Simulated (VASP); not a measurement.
**CuTe: single point with r2SCAN+U**

CuTe:

```xyz
4
Lattice="3.1000 0.0000 0.0000 0.0000 4.0200 0.0000 0.0000 0.0000 6.8600" Properties=species:S:1:pos:R:3 pbc="T T T"
Cu    0.0000    2.0100    3.0801
Cu    1.5500    0.0000    3.7799
Te    0.0000    0.0000    1.5298
Te    1.5500    2.0100    5.3302
```

- Program: VASP 6.6.1
- Task: single point
- Functional: r2SCAN
- Potentials or basis: VASP PAW PBE potentials, release 64 (Cu, Te)
- Cutoff: 520 eV
- k mesh: 6 × 5 × 3
- Occupations: gaussian, width 0.05 eV
- Spin: collinear spin, ferromagnetic start
- Starting moments: [0.6, 0.6, 0.0, 0.0] μB
- Fixed moment: 1 μB
- Hubbard terms: Cu d U = 7 eV
- Further INCAR settings: ALGO = Normal; EDIFF = 1e-07

The pressure is 4.8 GPa. The largest force is 0.246 eV/Å, the net moment is 1.00 μB per cell and the site moments are Cu +0.08; Te +0.28 μB. The valence electrons inside the program's atomic spheres are Cu 10.21; Te 3.42.

Forces on the atoms (eV/Å):
```
Cu   0.000  0.000  0.246
Cu   0.000  0.000 -0.246
Te   0.000  0.000 -0.238
Te   0.000  0.000  0.238
```

Stress tensor (GPa, compression positive):
```
5.90 0.00 0.00
0.00 4.56 0.00
0.00 0.00 3.86
```

Eigenvalues of the final occupation matrices:
```csv
site,spin,trace,eigenvalues
site 1 d,1,4.78,0.95 0.96 0.96 0.96 0.96
site 1 d,2,4.71,0.92 0.94 0.95 0.95 0.95
site 2 d,1,4.78,0.95 0.96 0.96 0.96 0.96
site 2 d,2,4.71,0.92 0.94 0.95 0.95 0.95
```

Wall time 2.3 min on 1 thread of Intel(R) Xeon(R) 6975P-C (Granite Rapids) (shared host), peak memory 0.27 GiB.

Caveat: the PAW data sets were made with another functional, which shifts forces and pressure a little; the total moment is fixed, so each spin has its own Fermi level; the U is typed as a test and isn't derived for this compound. The state reached can hang on the start; a lower one may exist.
